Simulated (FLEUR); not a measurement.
# TlI (Pm-3m) in FLEUR: notebook, part 2 of 2

FLEUR MaX-R8.1 (later development tree). Earlier steps stand in the parts before.

## 3. Single point, PBE (atoms moved at random, drawn with an rms of 0.05 Å)

Input file inp.xml:

```xml
<?xml version="1.0" encoding="UTF-8" standalone="no"?>
<fleurInput fleurInputVersion="0.39">
   <comment>
      TlI                                                                                                 
   </comment>
   <calculationSetup>
      <cutoffs Kmax="3.8" Gmax="11.8" GmaxXC="11.8" numbands="0"/>
      <scfLoop itmax="60" minDistance="0.00001" maxIterBroyd="15" imix="Anderson" alpha="0.05" precondParam="0.0" spinf="2.0" sdNocoIR="T"/>
      <coreElectrons ctail="T" frcor="F" kcrel="0" coretail_lmax="0"/>
      <xcFunctional name="pbe" relativisticCorrections="F"/>
      <magnetism jspins="1"/>
      <soc l_soc="F" theta="0.0" phi="0.0" spav="F"/>
      <expertModes spex="0" secvar="F"/>
      <geometryOptimization l_f="T" forcealpha="1.0" forcemix="BFGS" epsdisp="0.0005" epsforce="0.0002"/>
      <ldaU l_linMix="F" mixParam="0.05" spinf="1.0"/>
   </calculationSetup>
   <cell>
      <bzIntegration valenceElectrons="42.0" mode="hist" fermiSmearingEnergy="0.00183747">
         <kPointListSelection listName="default-1"/>
         <!-- k-points included here -->
         <xi:include xmlns:xi="http://www.w3.org/2001/XInclude" href="kpts.xml"> </xi:include>
      </bzIntegration>
      <!-- symmetry operations included here -->
      <xi:include xmlns:xi="http://www.w3.org/2001/XInclude" href="sym.xml"> </xi:include>
      <bulkLattice scale="1.0">
         <bravaisMatrix>
            <row-1>    7.9330702710708003     0.0000000000000000     0.0000000000000000</row-1>
            <row-2>    0.0000000000000000     7.9330702710708003     0.0000000000000000</row-2>
            <row-3>    0.0000000000000000     0.0000000000000000     7.9330702710708003</row-3>
         </bravaisMatrix>
      </bulkLattice>
   </cell>
   <atomSpecies>
      <species name="Thallium (Tl)" element="Tl" atomicNumber="81">
         <mtSphere radius="2.66" gridPoints="879" logIncrement="0.015"/>
         <atomicCutoffs lmax="11" lnonsphr="8"/>
         <electronConfig flipSpins="F">
            <coreConfig>(1s1/2) (2s1/2) (2p1/2) (2p3/2) (3s1/2) (3p1/2) (3p3/2) (4s1/2) (3d3/2) (3d5/2) (4p1/2) (4p3/2) (4d3/2) (4d5/2) (4f5/2) (4f7/2) (5s1/2)</coreConfig>
            <valenceConfig>(5p1/2) (5p3/2) (6s1/2) (5d3/2) (5d5/2) (6p1/2) (6p3/2)</valenceConfig>
            <stateOccupation state="(6p1/2)" spinUp="0.166667" spinDown="0.166667"/>
            <stateOccupation state="(6p3/2)" spinUp="0.333333" spinDown="0.333333"/>
         </electronConfig>
         <energyParameters s="6" p="6" d="5" f="5"/>
         <lo type="SCLO" l="1" n="5" eDeriv="0"/>
         <lo type="SCLO" l="1" n="5" eDeriv="1"/>
         <lo type="SCLO" l="0" n="6" eDeriv="2"/>
         <lo type="SCLO" l="2" n="5" eDeriv="2"/>
         <lo type="SCLO" l="3" n="5" eDeriv="2"/>
      </species>
      <species name="Iodine (I)" element="I" atomicNumber="53">
         <mtSphere radius="2.66" gridPoints="879" logIncrement="0.015"/>
         <atomicCutoffs lmax="11" lnonsphr="8"/>
         <electronConfig flipSpins="F">
            <coreConfig>(1s1/2) (2s1/2) (2p1/2) (2p3/2) (3s1/2) (3p1/2) (3p3/2) (4s1/2) (3d3/2) (3d5/2)</coreConfig>
            <valenceConfig>(4p1/2) (4p3/2) (5s1/2) (4d3/2) (4d5/2) (5p1/2) (5p3/2)</valenceConfig>
            <stateOccupation state="(5p1/2)" spinUp="0.833333" spinDown="0.833333"/>
            <stateOccupation state="(5p3/2)" spinUp="1.666667" spinDown="1.666667"/>
         </electronConfig>
         <energyParameters s="5" p="5" d="5" f="4"/>
         <lo type="SCLO" l="1" n="4" eDeriv="0"/>
         <lo type="SCLO" l="1" n="4" eDeriv="1"/>
         <lo type="SCLO" l="2" n="4" eDeriv="0"/>
         <lo type="SCLO" l="2" n="4" eDeriv="1"/>
         <lo type="SCLO" l="0" n="5" eDeriv="2"/>
         <lo type="SCLO" l="3" n="4" eDeriv="2"/>
      </species>
   </atomSpecies>
   <atomGroups>
      <atomGroup species="Thallium (Tl)">
         <relPos label="                   1">-.0009960000 -.0067040000 .0059920000</relPos>
         <force calculate="T" relaxXYZ="TTT"/>
      </atomGroup>
      <atomGroup species="Iodine (I)">
         <relPos label="                   2">.4989270000 -.4952630000 .4947350000</relPos>
         <force calculate="T" relaxXYZ="TTT"/>
      </atomGroup>
   </atomGroups>
   <output dos="F" band="F" slice="F">
      <checks vchk="F" cdinf="F"/>
      <bandDOS minEnergy="-.5*Htr" maxEnergy="0.5*Htr" sigma="0.015" storeEVData="T"/>
      <vacuumDOS vacdos="F" integ="F" star="F" nstars="0" locx1="0.0" locy1="0.0" locx2="0.0" locy2="0.0" nstm="0" tworkf="0.0"/>
      <unfoldingBand unfoldBand="F" supercellX="1" supercellY="1" supercellZ="1"/>
      <plotting iplot="0" polar="F">
         <plot TwoD="T" vec1="  1.0  0.0  0.0" vec2="  0.0  1.0  0.0" vec3="  0.0  0.0  1.0" zero="  0.0  0.0  0.0" file="plot"/>
      </plotting>
      <chargeDensitySlicing numkpt="0" minEigenval="0.0" maxEigenval="0.0" nnne="0" pallst="F"/>
      <specialOutput eonly="F"/>
      <moessbauerParams electricFieldGradient="T" isomerShift="T" coreHyperfine="T" valenceHyperfine="T"/>
      <magneticCircularDichroism mcd="F" energyLo="-10.0" energyUp="0.0"/>
   </output>
  <!-- We include the file relax.xml here to enable relaxations (see documentation) -->
  <xi:include xmlns:xi="http://www.w3.org/2001/XInclude" href="relax.xml"> <xi:fallback/> </xi:include>
</fleurInput>
```

Input file crystal.txt:

```
TlI
&input cartesian=F /
4.1980000000  0.0000000000  0.0000000000
0.0000000000  4.1980000000  0.0000000000
0.0000000000  0.0000000000  4.1980000000
1.8897261246
1.0 1.0 1.0

2
81 -0.0009960000  -0.0067040000  0.0059920000
53 0.4989270000  0.5047370000  0.4947350000

&kpt div1=6 div2=6 div3=6 gamma=T /
```

Potentials or basis: all-electron, FLAPW.

On the command line:

```sh
$ inpgen -f crystal.txt -profile fastHighL
$ # inp.xml edited to the form shown
$ fleur_MPI
```

Output:

```text
Welcome to FLEUR        (www.flapw.de)
      MaX-Release 8.1          (www.max-centre.eu)

 ========== k-point set info ==========
 Selected k-point list: default-1
 k-point list type: mesh
 6 x 6 x 6
 Number of k points: 112

 ------------Calculation Setup---------------------------
 Number of MPI-tasks      :            1
 Number of PE/node        :            1
 Number of OMP-threads    :            1
 Most efficient MPI parallelization for:
           1           2           4           7           8          14          16          28          56         112
 Additional eigenvalue parallelization possible
 Number of basis functions:          564
 Approximate size of matrices (H+S) per k-point:         0.009 GB
 --------------------------------------------------------
 Iteration:     1   Distance:       7.28170106 me/bohr^3
 Iteration:     2   Distance:       6.82847133 me/bohr^3
 Iteration:     3   Distance:       2.89230695 me/bohr^3
 Iteration:     4   Distance:       0.88251902 me/bohr^3
 Iteration:     5   Distance:       0.61239520 me/bohr^3
 Iteration:     6   Distance:       0.14753647 me/bohr^3
 Iteration:     7   Distance:       0.07456502 me/bohr^3
 Iteration:     8   Distance:       0.02941973 me/bohr^3
 Iteration:     9   Distance:       0.00469643 me/bohr^3
 Iteration:    10   Distance:       0.00478009 me/bohr^3
 Iteration:    11   Distance:       0.00072672 me/bohr^3
 Iteration:    12   Distance:       0.00020805 me/bohr^3
 Iteration:    13   Distance:       0.00014118 me/bohr^3
 Iteration:    14   Distance:       0.00007004 me/bohr^3
 Iteration:    15   Distance:       0.00000891 me/bohr^3
 Reset of history

 ********************************************************************
 Run finished successfully
 Stop message:
   Structural relaxation: new displacements generated
 ********************************************************************
```

It took 15 min on 1 thread of Arm Neoverse V1, shared host; peak memory 0.28 GiB.

What came out:

```yaml
Free_energy: -745799.0059 eV
Largest_force: 0.020 eV/Å
Band_gap_on_the_k_mesh: 1.62 eV, indirect (least direct gap 1.98 eV)
Valence_electrons_inside_the_program's_atomic_spheres: Tl 17.16; I 21.10 (radii Tl 2.66, I 2.66 bohr)
```

Forces in eV/Å, atoms in the order of the input:
```
Tl   0.000  0.015 -0.014
I    0.000 -0.014  0.014
```

Levels at points of the mesh, in eV from the valence-band top:
```tsv
k point	band 18	band 19	band 20	band 21	band 22	band 23	band 24	band 25
(0.00, 0.00, 0.00)	-4.48	-1.01	-1.00	-1.00	5.72	5.76	6.48	6.50
(0.00, 0.00, 0.50)	-5.60	-0.40	-0.40	-0.08	1.90	4.71	4.72	6.70
(0.00, 0.50, 0.00)	-5.60	-0.40	-0.40	-0.08	1.90	4.71	4.72	6.70
(0.00, 0.50, 0.50)	-4.20	-2.83	-2.81	-0.24	4.76	4.76	6.04	6.88
(0.50, 0.00, 0.00)	-5.61	-0.40	-0.39	-0.08	1.90	4.71	4.72	6.71
(0.50, 0.00, 0.50)	-4.19	-2.83	-2.82	-0.24	4.76	4.76	6.04	6.88
(0.50, 0.50, 0.00)	-4.19	-2.83	-2.82	-0.24	4.76	4.76	6.04	6.88
(0.50, 0.50, 0.50)	-3.43	-1.80	-1.80	-1.79	1.62	1.63	1.63	12.70
```

Core levels (eV from the Fermi level):
```csv
atom,levels
1 Tl,"1s1/2 -85486.7, 2s1/2 -15203.7, 2p1/2 -14591.3, 2p3/2 -12525.3, 3s1/2 -3624.9, 3p1/2 -3349.3, 3p3/2 -2890.0, 4s1/2 -805.2, 3d3/2 -2436.5, 3d5/2 -2338.4, 4p1/2 -686.6, 4p3/2 -574.9, 4d3/2 -381.7, 4d5/2 -360.8, 4f5/2 -111.4, 4f7/2 -106.8, 5s1/2 -125.5"
2 I,"1s1/2 -32955.2, 2s1/2 -5084.7, 2p1/2 -4770.2, 2p3/2 -4471.4, 3s1/2 -1021.2, 3p1/2 -891.2, 3p3/2 -835.0, 4s1/2 -173.9, 3d3/2 -606.0, 3d5/2 -594.2"
```

Caveat: spin-orbit coupling is left out, which as a rule narrows the gap of such compounds by several tenths of an eV.
